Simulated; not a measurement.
# Gd2CCl (R-3m): zero-pressure volume and bulk modulus with RPBE + D4

The task here is to estimate one member of a computed series from the others.

Method: DFT RPBE + D4 with U = 6 eV on Gd 4f, scalar-relativistic, plane waves, PAW.

6 further runs of the same task are left out: 1 that didn't finish, 5 set aside as unsound or not needed.

## The structure to begin with

Symmetry: R-3m, No. 166, trigonal system. The conventional cell has a = 3.693 Å, b = 3.693 Å, c = 20.616 Å, α = 90.00°, β = 90.00°, γ = 120.00°. Around C (site symmetry -3m) lie 6 Gd at 2.50 Å. Cl (site symmetry -3m) has 6 Gd at 3.02 Å as nearest neighbours. Gd (site symmetry 3m) has 3 C at 2.50 Å and 3 Cl at 3.02 Å as nearest neighbours.

Structure file:

```
C Cl Gd
1.0
     1.84662    1.06615    6.87194
    -1.84662    1.06615    6.87194
     0.00000   -2.13229    6.87194
C Cl Gd
1 1 2
Direct
  0.50000 0.50000 0.50000
  0.00000 0.00000 0.00000
  0.77014 0.77014 0.77014
  0.22986 0.22986 0.22986
```

At PBE+U (U_eff = 6 eV on Gd 4f), an earlier run found 1.02 GPa for this cell of 20.294 Å³/atom (8×8×8 mesh), no gap, moments in the atoms' spheres C -0.16; Gd 7.00 μB.

Set-up of the first run:

File input.yaml:

```yaml
crystal:
  lattice:
    - [1.8466214968, 1.0661474183, 6.8719360676]
    - [-1.8466214968, 1.0661474183, 6.8719360676]
    - [0.0, -2.1322948366, 6.8719360676]
  atoms:
    - { symbol: C, position: [0.5, 0.5, 0.5] }
    - { symbol: Cl, position: [0.0, 0.0, 0.0] }
    - { symbol: Gd, position: [0.7701423941, 0.7701423941, 0.7701423941], spin: 7.7 }
    - { symbol: Gd, position: [0.2298576059, 0.2298576059, 0.2298576059], spin: 7.7 }
basis:
  ecutwfc: 420
  ecutrho_ratio: 4
kpoints:
  mp_grid: { grid: [8, 8, 8] }
hamiltonian:
  xc: rpbe
  dispersion: d4
  hubbard: { sites: [{ species: Gd, l: f, u_eff: 6.0 }] }
scf:
  occupations: { method: gaussian, width: 0.05 }
  lower_state_search: "off"
output:
  forces: true
  stress: true
  eigenvalues: true
  populations: true
magnetization:
  spin_polarized: true
relax:
  f_tol: 0.02
  max_steps: 40
  cell: { stress_tol: 0.2, fix: [volume] }
checkpoint:
  read: start.run
  write: ck
  compress: false
  write_wavefunctions: false
  write_every: 100000
```

start.run holds the state of a PBE+U run on this cell.

Run with:

```sh
dft run input.yaml --threads 4 --pin off --max-ram 6144MiB --backend cpu --events-out ev --progress --plain --runs-dir out
```

Among the steps run: At the given cell; Stepping to 20.209 Å³/atom; Stepping to 20.114 Å³/atom; Volume × 0.98 of the new zero; Volume × 1.02 of the new zero; Volume × 0.96 of the new zero; Volume × 1.04 of the new zero.

One of the session's tables, all rows but one given; the rest of the session is left out.

| volume (Å³/atom) | energy (meV/atom) | pressure (GPa) |
| --- | --- | --- |
| 19.309 | 7.21 | 2.87 |
| 19.712 | ? | ? |
| 20.114 | 0.00 | -0.01 |
| 20.516 | 1.69 | -1.33 |
| 20.918 | 6.53 | -2.48 |

Q: Estimate the row for volume (Å³/atom) = 19.712 from the others.

Worked estimate for «energy (meV/atom)». A straight line through the neighbours (19.309, 7.21) and (20.114, 0.00) gives 7.21 + (0.00 − 7.21) × (19.712 − 19.309) / (20.114 − 19.309) = 3.60; a parabola fitted to 3 rows on both sides gives 1.83.

**Answer.** energy (meV/atom): 1.88; pressure (GPa): 1.42. In «energy (meV/atom)» the line misses by +1.72 and the parabola by -0.05.

volume (Å³/atom), energy (meV/atom) and a bar:
```
    19.31        7.2 ##############################
    19.71        1.9 ########
    20.11        0.0 
    20.52        1.7 #######
    20.92        6.5 ###########################
```

Caveats from the session: Warnings in the runs' records: filled band counts differ across k points.

Time and hardware: 8 of the runs behind this (inputs of 4 atoms) took 25 to 45 s of wall time each (median 34 s), on 4 threads of Arm Neoverse V2. Of these: PBE+U fixed-volume relaxation, 25 s. The hosts were shared, and the program was a development build.
